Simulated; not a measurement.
Computed with DFT PBE, scalar-relativistic, plane waves, PAW. All cells share a 420 eV cutoff and Γ-centred k meshes spaced at most about 0.3 Å⁻¹ (about 0.25 or finer for metals, 2π included). No spin polarisation.

These are static total energies at zero pressure.

Two forms of Be₂Re were relaxed alike.

A. Space group Fd-3m (No. 227), cubic, a = 6.183 Å. Be is surrounded by 6 Be at 2.19 Å and 6 Re at 2.56 Å; Re is surrounded by 12 Be at 2.56 Å and 4 Re at 2.68 Å.

B. Space group I4/mmm (No. 139), tetragonal, a = 2.746 Å, c = 8.303 Å. Be has 4 Be at 2.23 Å, 4 Re at 2.47 Å, 1 Re at 2.63 Å and 4 Be at 2.75 Å; Re is surrounded by 8 Be at 2.47 Å, 2 Be at 2.63 Å and 4 Re at 2.75 Å.

Question: Which is lower in energy, and by how much?

Answer: A is lower, by 0.47 eV/atom. A has the cubic Laves (C15) type, space group Fd-3m (No. 227), 9.9 Å³/atom and no gap on its mesh; B has the MoSi2 (C11b) type, space group I4/mmm (No. 139), 10.4 Å³/atom and no gap. Counting all near atoms (those within 1.25 times the shortest distance at each site; a plus sign parts nearer from farther groups), A has Be 6+6, Re 16 and B has Be 4+9, Re 14. The denser one is the lower, and pressure would at first widen the difference. Both come from invented guesses. Shaken at random and relaxed again, A came back. The lowest form computed isn't among them: it has the hexagonal Laves (C14) type, space group P6_3/mmc (No. 194), 9.9 Å³/atom, is reached from a Materials Project cell and lies 10 meV/atom below the best shown. Checks on A: no imaginary mode at Γ (other wave vectors untested).

Spin–orbit coupling, which can matter for Re, is left out. Cells without such a test can be saddle points. Some structure types and database cells were kept out of the candidates from the start, so a known form may be missing.
